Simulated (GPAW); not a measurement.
Set up this calculation in GPAW 26.7.0, as an ASE script.

| Quantity | Value |
| --- | --- |
| Task | dielectric tensor |
| Functional | PBE |
| Potentials or basis | GPAW PAW data sets (gpaw-data 1.2.1) |
| Cutoff | 450 eV |
| Basis | pw |
| k mesh | 6 × 6 × 2 |
| Occupations | fermi-dirac, width 0.001 eV |
| Spin | no spin polarisation |
| Hubbard terms | Mo d U = 6.0 eV |
| Response ecut | 80 eV |
| Maxiter | 150 |
| Response k mesh | 5 × 5 × 2 |
| Response bands | 74 |
| Kernels | ["RPA"] |
| Coarser k mesh | 5 × 5 × 2 |

The system is MoSe2.

```xyz
6
Lattice="1.6460 -2.8510 0.0000 3.2920 0.0000 0.0000 1.6460 -0.9503 12.9280" Properties=species:S:1:pos:R:3 pbc="T T T"
Mo    3.2853   -1.7699    0.0146
Mo    1.6527   -1.0810    6.4507
Se    4.9666   -2.8167    4.7962
Se    3.2635   -1.9349   11.3781
Se    4.9840   -2.8164    8.0884
Se    1.6000   -0.9849    1.6089
```

The cell isn't the ideal one: a zone-boundary wave of random shape, sigma 0.05 Å.

One way to write it, as run:

run.py

```python
import numpy as np
from ase import Atoms
from ase.dft.bandgap import bandgap
from ase.io import write
from gpaw import GPAW, PW
from gpaw.response.df import DielectricFunction

atoms = Atoms(['Mo', 'Mo', 'Se', 'Se', 'Se', 'Se'],
              cell=[[1.64600095, -2.85095727, 0.0],
                    [3.29200189, 0.0, 0.0],
                    [1.64600095, -0.95031909, 12.928]],
              scaled_positions=[[0.62044954, 0.68717037, 0.00112721],
                                [0.21285046, 0.14612963, 0.49897279],
                                [0.86432712, 0.8910132, 0.37099021],
                                [0.38530621, 0.35862013, 0.88010979],
                                [0.77933599, 0.81147505, 0.62565015],
                                [0.30396401, 0.27182495, 0.12444985]],
              pbc=True)

calc = GPAW(mode=PW(450),
            xc='PBE',
            kpts={'size': (6, 6, 2), 'gamma': True},
            occupations={'name': 'fermi-dirac', 'width': 0.001},
            setups={'Mo': ':d,6.0'},
            nbands=46,
            convergence={'density': 1e-06},
            maxiter=150,
            txt='gpaw.txt')
atoms.calc = calc
energy = atoms.get_potential_energy()
calc.write('gs.gpw')
write('result.traj', atoms)
print(f'Energy: {energy:.6f} eV')
print('Fermi level:', round(calc.get_fermi_level(), 4), 'eV')
print(f'Gap: {bandgap(calc)[0]:.4f} eV, direct: {bandgap(calc, direct=True)[0]:.4f} eV')

for size in [(5, 5, 2)]:
    name = 'x'.join(str(n) for n in size)
    dense = calc.fixed_density(kpts={'size': size, 'gamma': True},
                               nbands=80, convergence={'bands': 74, 'eigenstates': 1e-7},
                               update_fermi_level=True, txt=f'dense-{name}.txt')
    dense.write(f'{name}.gpw', mode='all')
    df = DielectricFunction(f'{name}.gpw', frequencies=np.array([0.0]), hilbert=False, eta=0.001,
                            ecut=80, nbands=74, intraband=False, txt=f'df-{name}.txt')
    for xc in ['RPA']:
        for direction in ['x', 'y', 'z', [0, 1, 1], [1, 0, 1], [1, 1, 0]]:
            e0, e = df.get_macroscopic_dielectric_constant(xc=xc, direction=direction)
            print(f'{name} {xc} {direction}: {e0:.4f} without, {e:.4f} with local fields')
```

Potentials or basis: GPAW PAW data sets (gpaw-data 1.2.1), pw.

Launch:

```sh
$ OMP_NUM_THREADS=1 python run.py
```

It gave:

```yaml
Band_gap_on_the_k_mesh: none (metal or under the smearing width)
Electronic_dielectric_tensor_diagonal: 26.81, 13.56, 7.07
```

Caveat: the k mesh is coarse (spacing up to 0.44 Å⁻¹), so the values aren't converged; the long-wavelength limit can be off by several per cent where d states take part; response on these states lacks terms of the Hamiltonian; U without spin polarisation on a metal has little footing.

Run time: 12 min on 1 thread of Arm Neoverse V1, on a shared host, peak memory 0.56 GiB.
